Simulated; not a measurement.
Set up this calculation, as the native input.

| Item | Value |
| --- | --- |
| Task | single point |
| Functional | PBE |
| Potentials or basis | built-in PAW |
| Cutoff | 420 eV (not typed: the program's choice for these potentials) |
| k mesh | 9 × 9 × 9 |
| Occupations | gaussian, width 0.018 eV |
| Spin | collinear spin, ferromagnetic start |
| Starting moments | [0.0, 3.0, 0.0, 0.0] μB |

The system is CrAgS2.

```
Ag Cr S
1.0
     1.74870    1.00961    6.82700
    -1.74870    1.00961    6.82700
     0.00000   -2.01922    6.82700
Ag Cr S
1 1 2
Cartesian
  0.0000 0.0000 17.2860
  0.0000 0.0000 0.0000
  0.0000 0.0000 5.4459
  0.0000 0.0000 14.9245
```

The input as run:

input.yaml

```yaml
crystal:
  lattice:
    - [1.7487, 1.0096124157, 6.827]
    - [-1.7487, 1.0096124157, 6.827]
    - [0.0, -2.0192248315, 6.827]
  atoms:
    - { symbol: Ag, position: [0.844, 0.844, 0.844] }
    - { symbol: Cr, position: [0.0, 0.0, 0.0], spin: 3.0 }
    - { symbol: S, position: [0.2659, 0.2659, 0.2659] }
    - { symbol: S, position: [0.7287, 0.7287, 0.7287] }
hamiltonian:
  xc: pbe
  pseudopotentials: { kind: paw }
magnetization:
  spin_polarized: true
kpoints:
  mp_grid: { grid: [9, 9, 9] }
scf:
  occupations: { method: gaussian, width: 0.018 }
output:
  forces: true
  stress: true
  eigenvalues: true
```

Potentials or basis: built-in PAW.

The run is started by

```bash
$ dft run input.yaml --threads 2 --pin off --max-ram 5632MiB --backend cpu --events-out ev --progress --plain --runs-dir out
```

Results of the run:

```yaml
Pressure: 1.1 GPa
Largest_force: 0.542 eV/Å
Band_gap_on_the_k_mesh: 0.75 eV, indirect (least direct gap 0.90 eV)
Net_moment: 3.00 μB per cell
Absolute_moment: 3.26 μB per cell
Site_moments: Ag +0.01; Cr +2.66; S -0.02, -0.06 μB
```

Caveat: odd divisions of the mesh miss points on the zone boundary, where band edges often lie, so the gap on the mesh can be too wide; a cell with one magnetic atom can't hold antiferromagnetic order, which such compounds often take.

Run time: 24 s on 2 threads of Intel(R) Xeon(R) Platinum 8175M CPU @ 2.50GHz (Skylake/Cascade Lake), on a shared host, peak memory 0.61 GiB.
